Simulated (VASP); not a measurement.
**HfB: single point with PBE**

HfB:

```
Hf B
1.0
     2.30814    2.30814    0.00000
    -2.30814    2.30814    0.00000
     0.00000    0.00000    4.61628
Hf B
2 2
Direct
  0.50000 0.50000 0.00000
  0.00000 0.00000 0.50000
  0.00000 0.00000 0.00000
  0.50000 0.50000 0.50000
```

The cell isn't the ideal one: equal strain along all axes, cell held, atoms relaxed: -4.5 %.

```
Program                : VASP 6.6.1
Task                   : single point
Functional             : PBE
Potentials or basis    : VASP PAW PBE potentials, release 64 (Hf_pv, B)
Cutoff                 : 520 eV
k mesh                 : 12 × 12 × 10
Occupations            : gaussian, width 0.1 eV
Spin                   : no spin polarisation
Dipole correction      : no
Further INCAR settings : ALGO = Normal; EDIFF = 1e-06; NBANDS = 21
```

```json
{
 "Pressure": "31.4 GPa",
 "Band gap on the k mesh": "none (metal or under the smearing width)"
}
```

Levels at points of the mesh, in eV from the Fermi level:
```tsv
k point	band 11	band 12	band 13	band 14	band 15	band 16	band 17	band 18
(0.00, 0.00, 0.00)	2.19	2.20	2.20	2.38	2.38	3.96	3.96	3.96
(0.50, 0.00, 0.00)	-1.13	-1.13	-0.88	-0.88	4.67	4.67	6.86	6.86
(0.50, 0.50, 0.00)	-0.91	-0.91	2.38	2.38	2.38	2.38	6.26	6.26
(0.00, 0.00, 0.50)	0.19	0.19	1.56	1.56	1.56	1.56	5.13	5.13
(0.50, 0.00, 0.50)	-1.38	-1.38	-1.38	-1.38	6.55	6.55	6.55	6.55
(0.50, 0.50, 0.50)	-1.32	-1.32	-1.31	-1.31	5.53	5.53	5.53	5.53
```

Run time: 40 s on 1 thread of Intel(R) Xeon(R) 6975P-C (Granite Rapids), on a shared host, peak memory 0.26 GiB.

Caveat: so large a pressure means that the cell lies far from this level's equilibrium, or that cutoff or potentials fall short; the run breaks the cell's symmetry a little. The run has no spin-orbit coupling, so splittings on Hf are missing.
